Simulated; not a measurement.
## BaAlSiH: ab initio molecular dynamics

The calculation used an electronic-structure code, DFT PBE, scalar-relativistic, plane waves, PAW. Settings: plane waves to 420 eV, k-mesh 2×2×2 (shifted by 0.5, 0.5, 0.5 steps), Fermi–Dirac smearing 0.26 eV. The mesh is coarse. Spin–orbit coupling is left out, which matters for the heavy elements here. No spin polarisation.

16 atoms, starting at 1.12 times the perfect crystal's volume (space group P3m1, the cell as given, not relaxed at this level); Langevin thermostat at 3000 K (friction 0.02 fs⁻¹), fixed cell; 43 steps of 0.5 fs. The run is short and not equilibrated.

First frame:

```xyz
16
Lattice="4.5011 0.0000 -5.4652 4.5011 0.0000 5.4652 0.0000 -7.7961 0.0000" Properties=species:S:1:pos:R:3 pbc="T T T"
Ba    6.7516   -3.8981    0.0024
Ba    4.5011    0.0000    0.0024
Ba    2.2505   -3.8981    0.0024
Ba    4.5011    0.0000   -5.4628
Al    4.5011   -2.5987    2.5427
Al    2.2505   -6.4968    2.5427
Al    4.5011   -2.5987   -2.9225
Al    6.7516   -6.4968    2.5427
Si    6.7516   -1.2994   -2.5014
Si    4.5011   -5.1974   -2.5014
Si    2.2505   -1.2994   -2.5014
Si    4.5011   -5.1974    2.9638
H     4.5011   -2.5987    0.7373
H     2.2505   -6.4968    0.7373
H     4.5011   -2.5987   -4.7279
H     6.7516   -6.4968    0.7373
```

```
Mean temperature over the second half                                                                                                                                                                                                                           : 1970 K
Mean pressure over the second half (kinetic part included)                                                                                                                                                                                                      : -2.1 GPa
Mean potential energy above the perfect crystal (as given, at volume ratio 1; besides heat the difference comes from the volume, 12 % larger, and the crystal's own forces of up to 0.11 eV/Å; its own run had another smearing, without effect beside its gap) : 161 meV/atom
Mean-square drift of Al from first to last step (mean shift of all atoms removed)                                                                                                                                                                               : 0.08 Å²
Mean-square drift of Ba from first to last step (mean shift of all atoms removed)                                                                                                                                                                               : 0.05 Å²
Mean-square drift of H from first to last step (mean shift of all atoms removed)                                                                                                                                                                                : 0.46 Å²
Mean-square drift of Si from first to last step (mean shift of all atoms removed)                                                                                                                                                                               : 0.08 Å²
```

Pair distribution functions g(r), second half of the run, up to half the cell's height:

| r (Å) | Al-H | Al-Si | Ba-H | Ba-Si |
| --- | --- | --- | --- | --- |
| 1.35 | 0.0 | 0.0 | 0.0 | 0.0 |
| 1.45 | 2.5 | 0.0 | 0.0 | 0.0 |
| 1.55 | 1.4 | 0.0 | 0.0 | 0.0 |
| 1.65 | 1.0 | 0.0 | 0.0 | 0.0 |
| 1.75 | 7.9 | 0.0 | 0.0 | 0.0 |
| 1.85 | 8.4 | 0.0 | 0.0 | 0.0 |
| 1.95 | 3.2 | 0.0 | 0.0 | 0.0 |
| 2.05 | 0.0 | 0.0 | 0.0 | 0.0 |
| 2.15 | 0.0 | 0.0 | 0.0 | 0.0 |
| 2.25 | 0.0 | 0.0 | 0.0 | 0.0 |
| 2.35 | 0.0 | 3.6 | 0.9 | 0.0 |
| 2.45 | 0.0 | 7.2 | 2.2 | 0.0 |
| 2.55 | 0.0 | 10.7 | 3.5 | 0.0 |
| 2.65 | 0.0 | 2.8 | 5.3 | 0.0 |
| 2.75 | 0.0 | 3.2 | 7.3 | 0.0 |
| 2.85 | 0.0 | 2.0 | 7.6 | 0.0 |
| 2.95 | 0.0 | 2.1 | 1.5 | 0.0 |
| 3.05 | 0.0 | 1.2 | 0.2 | 0.0 |
| 3.15 | 0.0 | 0.6 | 0.0 | 0.0 |
| 3.25 | 0.0 | 0.0 | 0.0 | 0.4 |
| 3.35 | 0.0 | 0.0 | 0.0 | 1.9 |

Along the run (potential energy from its first value; pressure with the kinetic part):

```
t (fs) T (K)  ΔE_pot (meV/atom) P (GPa)
   0.0   2812                0.0     -3.3
   0.5   2767                1.4     -3.4
   1.0   2674                4.0     -3.4
   1.5   2669                7.6     -3.5
   2.0   2762               11.9     -3.4
   2.5   2764               17.2     -3.4
   3.0   2624               23.2     -3.4
   3.5   2588               29.8     -3.4
   4.0   2307               36.8     -3.5
   4.5   2283               44.1     -3.4
   5.0   2339               51.4     -3.3
   5.5   2296               58.9     -3.3
   6.0   2143               66.5     -3.3
   6.5   2326               73.8     -3.1
   7.0   2292               80.5     -3.1
   7.5   2176               86.4     -3.1
   8.0   1963               91.2     -3.1
   8.5   1926               95.0     -3.1
   9.0   2068               98.2     -3.0
   9.5   2001              100.9     -2.9
  10.0   2023              103.1     -2.9
  10.5   1847              105.1     -2.9
  11.0   1971              106.4     -2.8
  11.5   1906              106.9     -2.8
  12.0   1946              106.8     -2.7
  12.5   2000              106.2     -2.7
  13.0   1935              105.1     -2.7
  13.5   1856              104.2     -2.7
  14.0   1811              103.9     -2.6
  14.5   1768              104.0     -2.6
  15.0   1719              104.5     -2.6
  15.5   1812              105.6     -2.4
  16.0   1891              107.6     -2.3
  16.5   2033              110.5     -2.1
  17.0   1922              114.5     -2.1
  17.5   1937              119.4     -2.0
  18.0   2013              125.5     -1.8
  18.5   1973              132.9     -1.7
  19.0   2116              140.1     -1.5
  19.5   2115              146.3     -1.4
  20.0   2116              150.8     -1.4
  20.5   2016              154.1     -1.4
  21.0   2266              156.2     -1.2
  21.5   2227              157.5     -1.2
```

Wall-clock times with 16 atoms in the input: PBE single point, 3.9 s; PBE dynamics run, 2.5 min. They ran on 4 threads (processor not recorded). Launch command: `dft run input.yaml --threads 4 --pin off --max-ram 5120MiB --backend cpu --events-out ev --progress --plain --runs-dir out`. This isn't a like-for-like benchmark. The program was a development build.
